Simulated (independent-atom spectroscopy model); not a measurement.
## Photoelectron survey of CsSbSe₂

Material: CsSbSe₂, density 4.636 g/cm³ (from a DFT-relaxed cell). Peak areas are calculated for a homogeneous solid (computed cross sections, dipole angular factors, TPP-2M paths, tabulated binding energies of the elements, no chemical shifts). The TPP-2M gap parameter is set to 0, which shortens the paths if the solid is an insulator. Listed are full shells bound by more than 14 eV, with kinetic energy above 150 eV and area above 1 % of the strongest (a doublet is listed only if both partners pass the cuts on binding and kinetic energy, and then whole if its stronger partner passes 1 %); Auger lines and the 2s levels of N, O and F are left out, and shallow levels are bands in real solids.

Input settings:

```yaml
task: "xps"
elements: ["Cs", "Sb", "Se"]
counts: [1, 1, 2]
density: 4.636   # g/cm^3
photon_energy: 1486.7   # eV
source_analyser_angle: 54.7   # deg
valence_electrons: 18
tpp_gap_parameter: 0.0   # eV
```

Conditions: photon energy 1486.7 eV, 54.7° between source and analyser.

```csv
binding energy (eV),assignment,relative intensity
22.7,Cs 5s,1.3
32.1,Sb 4d5/2,12.9
33.3,Sb 4d3/2,9.0
54.6,Se 3d5/2,18.6
55.5,Se 3d3/2,12.8
77.5,Cs 4d5/2,21.2
79.8,Cs 4d3/2,14.7
95.6,Sb 4p,19.4
153.2,Sb 4s,5.5
160.7,Se 3p3/2,38.9
161.3,Cs 4p3/2,16.6
166.5,Se 3p1/2,20.1
172.4,Cs 4p1/2,8.2
229.6,Se 3s,18.0
232.3,Cs 4s,6.7
528.2,Sb 3d5/2,81.5
537.5,Sb 3d3/2,55.9
726.6,Cs 3d5/2,100.0
740.5,Cs 3d3/2,68.2
766.4,Sb 3p3/2,40.5
812.7,Sb 3p1/2,18.7
940.0,Sb 3s,11.5
1003.0,Cs 3p3/2,35.8
1071.0,Cs 3p1/2,15.0
1211.0,Cs 3s,8.0
```

Q: How do the shares of the listed intensity compare with the atomic fractions?

A: Cs: 44.9 % of the intensity, 25.0 % of the atoms; Sb: 38.7 % of the intensity, 25.0 % of the atoms; Se: 16.5 % of the intensity, 50.0 % of the atoms. Subshell cross sections and mean free paths differ from peak to peak.
